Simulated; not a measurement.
Wanted: the native input for a run.

```yaml
Task: band structure
Functional: r2SCAN
Potentials_or_basis: built-in PAW
Cutoff: "500 eV (not typed: the program's choice for these potentials)"
k_mesh: 9 × 9 × 8
Occupations: fermi-dirac, width 0.05 eV
Spin: collinear spin, ferromagnetic start
Starting_moments: "[0.0, 4.0] μB"
Path: "[[\"G\", \"X\", \"M\", \"G\", \"Z\", \"R\", \"A\", \"Z\"], [\"X\", \"R\"], [\"M\", \"A\"]]"
Points_for_each_segment_of_the_path: 14
```

The system is MnPd.

```
Pd Mn
1.0
     2.87700    0.00000    0.00000
     0.00000    2.87700    0.00000
     0.00000    0.00000    3.58500
Pd Mn
1 1
Direct
  0.50000 0.50000 0.50000
  0.00000 0.00000 0.00000
```

These files were run (other wordings do the same):

input.yaml

```yaml
crystal:
  lattice:
    - [2.877, 0.0, 0.0]
    - [0.0, 2.877, 0.0]
    - [0.0, 0.0, 3.585]
  atoms:
    - { symbol: Pd, position: [0.5, 0.5, 0.5] }
    - { symbol: Mn, position: [0.0, 0.0, 0.0], spin: 4.0 }
hamiltonian:
  xc: r2scan
  pseudopotentials: { kind: paw }
magnetization:
  spin_polarized: true
kpoints:
  mp_grid: { grid: [9, 9, 8] }
  band_path:
    path:
      - [[0.0, 0.0, 0.0], [0.0, 0.5, 0.0], [0.5, 0.5, 0.0], [0.0, 0.0, 0.0], [0.0, 0.0, 0.5], [0.0, 0.5, 0.5], [0.5, 0.5, 0.5], [0.0, 0.0, 0.5]]
      - [[0.0, 0.5, 0.0], [0.0, 0.5, 0.5]]
      - [[0.5, 0.5, 0.0], [0.5, 0.5, 0.5]]
    npoints: 14
scf:
  occupations: { method: fermi_dirac, width: 0.05 }
  n_extra_bands: 6
output:
  forces: true
  stress: true
  eigenvalues: true
  fatbands: false
  write_density: true
  write_potential: true
  elf: true
  volumetric_format: npy
```

Potentials or basis: built-in PAW.

Command:

```bash
$ dft run input.yaml --threads 2 --pin off --max-ram 5632MiB --backend cpu --events-out ev --progress --plain --runs-dir out
```

It gave:

```
Pressure               : 1.8 GPa
Band gap on the k mesh : none (metal or under the smearing width)
Net moment             : 4.49 μB per cell
Absolute moment        : 4.68 μB per cell
Site moments           : Pd +0.32; Mn +4.13 μB
```

Caveat: the magnetic or orbital state may not be the lowest; the PAW data sets come from PBE, with cores solved anew for the run's functional, which leaves a small shift of forces and pressure.

It took 7.6 s on 2 threads of Intel(R) Xeon(R) 6975P-C (Granite Rapids) (shared host), peak memory 0.53 GiB.
